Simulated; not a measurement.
Pd: the effect of functional

Pd:

```
Pd
1.0
     2.82030    0.00000    0.00000
    -1.41015    2.44245    0.00000
     0.00000    0.00000    4.68981
Pd
2
Direct
  0.33333 0.66667 0.25000
  0.66667 0.33333 0.75000
```

This isn't the form of Pd at room conditions, which is fcc.

The cell isn't the ideal one: volume scaled by 1.04.

Alike in all runs:

- Program: an electronic-structure code
- Task: single point
- Potentials or basis: all-electron LAPW, scalar-relativistic
- Cutoff: 252 eV (chosen from the basis error)
- Basis error allowed: 0.001 eV/atom
- k mesh: 11 × 11 × 6
- Occupations: fermi-dirac, width 0.05 eV
- Spin: no spin polarisation

| functional | pressure (GPa) |
| --- | --- |
| LDA | -20.3 |
| PBEsol | ? |
| r2SCAN | -10.7 |

**Question.** What does the run with functional PBEsol give?

**Answer.** Pressure -15.3 GPa.

Time and hardware: 3 timed runs behind this (inputs of 2 atoms) needed 19 to 34 s of wall time each, on one thread of Intel Xeon at 2.7 GHz. The hosts were shared, so the times are rough. The program was a development build.
